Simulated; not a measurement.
NMR crystallography of InBiO3: given against relaxed positions

Start: an entry of the Crystallography Open Database (COD).

```cif
data_InBiO3
_symmetry_space_group_name_H-M 'Pnma'
_symmetry_Int_Tables_number 62
_cell_length_a 5.9546
_cell_length_b 8.3864
_cell_length_c 5.6018
_cell_angle_alpha 90.000
_cell_angle_beta 90.000
_cell_angle_gamma 90.000
loop_
_atom_site_label
_atom_site_type_symbol
_atom_site_symmetry_multiplicity
_atom_site_Wyckoff_symbol
_atom_site_fract_x
_atom_site_fract_y
_atom_site_fract_z
In In 4 b 0.0000 0.0000 0.5000
Bi Bi 4 c 0.0600 0.7500 0.0086
O9 O 8 d 0.1740 0.4410 0.1860
O17 O 4 c 0.9420 0.7500 0.3790
```

One atom of each set is listed.

Level of theory: DFT, PBE, plane waves and PAW, scalar-relativistic, 420 eV cutoff, Γ-centred 4×3×5 k-points, Fermi–Dirac smearing 0.02 eV.

The largest force at the start is 1.5 eV/Å. Relaxing the ions at fixed cell moves them by 0.157 Å at most (atom 7, Bi) and 0.101 Å rms.

| site | moved (Å) | first shell before | first shell after | V_zz before (10²¹ V/m²) | η before |
| --- | --- | --- | --- | --- | --- |
| In | 0.000 | 6 O at 2.10–2.26 Å | 6 O at 2.17–2.24 Å | -12.10 | 0.35 |
| Bi | 0.157 | 4 O at 2.19–2.39 Å; also 4 O at 2.86–2.89 Å | 3 O at 2.21–2.28 Å; also 1 O at 2.57 Å | 18.29 | 0.88 |
| O9 | 0.098 | 2 In at 2.10–2.26 Å, 1 Bi at 2.39 Å; also 2 Bi at 2.86–2.89 Å | 2 In at 2.17–2.20 Å, 1 Bi at 2.28 Å | 4.39 | 0.94 |
| O17 | 0.087 | 2 Bi at 2.19–2.36 Å, 2 In at 2.23 Å | 2 Bi at 2.21–2.57 Å, 2 In at 2.24 Å | -3.38 | 0.09 |

(1) What are V_zz and η after the relaxation?

Answers

(1) 

```json
{"site": "In", "V_zz after": "4.07", "η after": "0.58", "change of V_zz": "–"}
{"site": "Bi", "V_zz after": "14.28", "η after": "0.59", "change of V_zz": "-4.01"}
{"site": "O9", "V_zz after": "-4.96", "η after": "0.65", "change of V_zz": "–"}
{"site": "O17", "V_zz after": "-5.55", "η after": "0.05", "change of V_zz": "-2.17"}
```

The largest change of V_zz along a kept axis is on Bi, from 18.29 to 14.28. The whole tensor moves most on In, by 11.17 along its most changed direction. In per cent, |V_zz| changes by -22 on Bi, +64 on O (all sites that start above 0.5, bar those whose gradient vanishes or changes sign or whose main axis turns by over 40°). Where |V_zz| stays above 0.1 and the axes keep their order, η moves most on Bi, from 0.88 to 0.59. On In, O9 the largest principal value lies along another axis in the second run, so the two V_zz can't be compared directly.

Spin–orbit coupling is left out, which by the program's warning shifts gradients at and beside heavy atoms such as Bi by some per cent, and by up to a factor of two.
Before: At this cell the principal stresses reach 7 GPa in size with PBE, which can matter for small gradients.

Run times: of two timed runs behind this (inputs of 20 atoms), the shorter took 58 s of wall time and the longer 3.7 min, on one thread of Arm Neoverse V1. Launch command: `dft run input.yaml --threads 1 --pin off --max-ram 3072MiB --backend cpu --events-out ev --progress --plain --runs-dir out`. The hosts were shared, and the program was a development build.
